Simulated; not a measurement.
Theory: DFT PBE, scalar-relativistic, plane waves, PAW.

Structure of CaIr$_{2}$:

```
CELL_PARAMETERS angstrom
0.00000 3.78913 3.78913
3.78913 0.00000 3.78913
3.78913 3.78913 0.00000
ATOMIC_POSITIONS crystal
Ca 0.25000 0.25000 0.25000
Ca 0.00000 0.00000 0.00000
Ir 0.62500 0.62500 0.62500
Ir 0.12500 0.62500 0.62500
Ir 0.62500 0.12500 0.62500
Ir 0.62500 0.62500 0.12500
```

Plane waves to 420 eV, a k mesh through Γ of 8×8×8 on the computed 6-atom cell and Gaussian smearing (0.10 eV); no spin polarisation.

Levels along Γ–X–U | K–Γ–L–W–X, in eV from the Fermi level, sorted by energy at each point. Points in fractions of the primitive reciprocal vectors: Γ (0.000 0.000 0.000), X (0.500 0.000 0.500), U (0.625 0.250 0.625), K (0.375 0.375 0.750), L (0.500 0.500 0.500), W (0.500 0.250 0.750).
| point | k (1/Å, with 2π) | band 41 | band 42 | band 43 | band 44 | band 45 | band 46 | band 47 |
| --- | --- | --- | --- | --- | --- | --- | --- | --- |
| Γ | 0.000 | -0.16 | -0.16 | 1.04 | 1.04 | 1.04 | 1.18 | 1.18 |
| - | 0.118 | -0.30 | -0.17 | 0.96 | 0.96 | 1.06 | 1.07 | 1.13 |
| - | 0.237 | -0.50 | -0.19 | 0.46 | 0.76 | 0.76 | 0.97 | 1.10 |
| - | 0.355 | -0.73 | -0.29 | -0.22 | 0.47 | 0.47 | 0.72 | 1.16 |
| - | 0.474 | -0.96 | -0.96 | -0.24 | 0.15 | 0.15 | 0.43 | 1.23 |
| - | 0.592 | -1.24 | -1.24 | -0.25 | -0.12 | -0.12 | 0.17 | 1.36 |
| - | 0.711 | -1.57 | -1.57 | -0.27 | -0.27 | -0.23 | -0.04 | 1.53 |
| X | 0.829 | -1.78 | -1.78 | -0.32 | -0.32 | -0.17 | -0.17 | 1.72 |
| - | 0.871 | -1.78 | -1.77 | -0.34 | -0.33 | -0.16 | -0.14 | 1.71 |
| - | 0.913 | -1.76 | -1.74 | -0.38 | -0.36 | -0.15 | -0.09 | 1.67 |
| - | 0.955 | -1.73 | -1.69 | -0.43 | -0.40 | -0.14 | -0.02 | 1.62 |
| - | 0.997 | -1.68 | -1.63 | -0.47 | -0.46 | -0.12 | 0.06 | 1.54 |
| - | 1.038 | -1.58 | -1.56 | -0.54 | -0.50 | -0.09 | 0.14 | 1.45 |
| - | 1.080 | -1.50 | -1.46 | -0.63 | -0.53 | -0.06 | 0.23 | 1.35 |
| U | 1.122 | -1.43 | -1.33 | -0.73 | -0.55 | -0.02 | 0.32 | 1.25 |
| K | 1.122 | -1.43 | -1.33 | -0.73 | -0.55 | -0.02 | 0.32 | 1.25 |
| - | 1.248 | -1.00 | -0.97 | -0.96 | -0.56 | 0.11 | 0.62 | 1.02 |
| - | 1.373 | -0.83 | -0.62 | -0.52 | -0.47 | 0.26 | 0.92 | 0.92 |
| - | 1.499 | -0.63 | -0.45 | -0.38 | 0.05 | 0.46 | 0.87 | 1.17 |
| - | 1.625 | -0.46 | -0.38 | -0.26 | 0.53 | 0.69 | 0.86 | 1.33 |
| - | 1.750 | -0.32 | -0.22 | -0.11 | 0.91 | 0.91 | 0.92 | 1.34 |
| - | 1.876 | -0.21 | -0.21 | 0.77 | 0.99 | 1.02 | 1.20 | 1.25 |
| Γ | 2.002 | -0.16 | -0.16 | 1.04 | 1.04 | 1.04 | 1.18 | 1.18 |
| - | 2.104 | -0.20 | -0.20 | 0.92 | 0.97 | 0.97 | 1.25 | 1.25 |
| - | 2.207 | -0.22 | -0.22 | 0.35 | 0.73 | 0.73 | 1.29 | 1.48 |
| - | 2.309 | -0.30 | -0.25 | -0.25 | 0.45 | 0.45 | 1.40 | 1.76 |
| - | 2.412 | -0.33 | -0.28 | -0.28 | 0.20 | 0.20 | 1.53 | 2.03 |
| - | 2.514 | -0.35 | -0.34 | -0.34 | 0.06 | 0.06 | 1.68 | 2.25 |
| - | 2.617 | -0.39 | -0.39 | -0.36 | 0.01 | 0.01 | 1.79 | 2.40 |
| L | 2.720 | -0.41 | -0.41 | -0.36 | -0.01 | -0.01 | 1.84 | 2.42 |
| - | 2.803 | -0.44 | -0.43 | -0.38 | -0.05 | -0.01 | 1.74 | 2.05 |
| - | 2.887 | -0.55 | -0.48 | -0.43 | -0.15 | -0.01 | 1.44 | 1.73 |
| - | 2.971 | -0.74 | -0.56 | -0.52 | -0.31 | 0.00 | 1.08 | 1.50 |
| - | 3.055 | -0.99 | -0.69 | -0.66 | -0.52 | 0.03 | 0.83 | 1.33 |
| - | 3.138 | -1.21 | -0.95 | -0.77 | -0.64 | 0.08 | 0.67 | 1.26 |
| - | 3.222 | -1.05 | -1.04 | -0.87 | -0.74 | 0.18 | 0.50 | 1.31 |
| W | 3.306 | -1.03 | -1.03 | -0.84 | -0.84 | 0.33 | 0.33 | 1.44 |
| - | 3.365 | -1.10 | -1.10 | -0.78 | -0.78 | 0.29 | 0.29 | 1.47 |
| - | 3.424 | -1.23 | -1.23 | -0.69 | -0.69 | 0.21 | 0.21 | 1.53 |
| - | 3.484 | -1.39 | -1.39 | -0.59 | -0.59 | 0.10 | 0.10 | 1.61 |
| - | 3.543 | -1.55 | -1.55 | -0.50 | -0.50 | 0.01 | 0.01 | 1.67 |
| - | 3.602 | -1.70 | -1.70 | -0.41 | -0.41 | -0.08 | -0.08 | 1.70 |
| - | 3.661 | -1.76 | -1.76 | -0.35 | -0.35 | -0.14 | -0.14 | 1.71 |
| X | 3.720 | -1.78 | -1.78 | -0.32 | -0.32 | -0.17 | -0.17 | 1.72 |

Spin-orbit coupling is left out, which matters for the bands of heavy elements.

Cost: 1 run of about 0.76 core-minutes, on Intel Xeon 6975P-C (Granite Rapids) (shared hosts).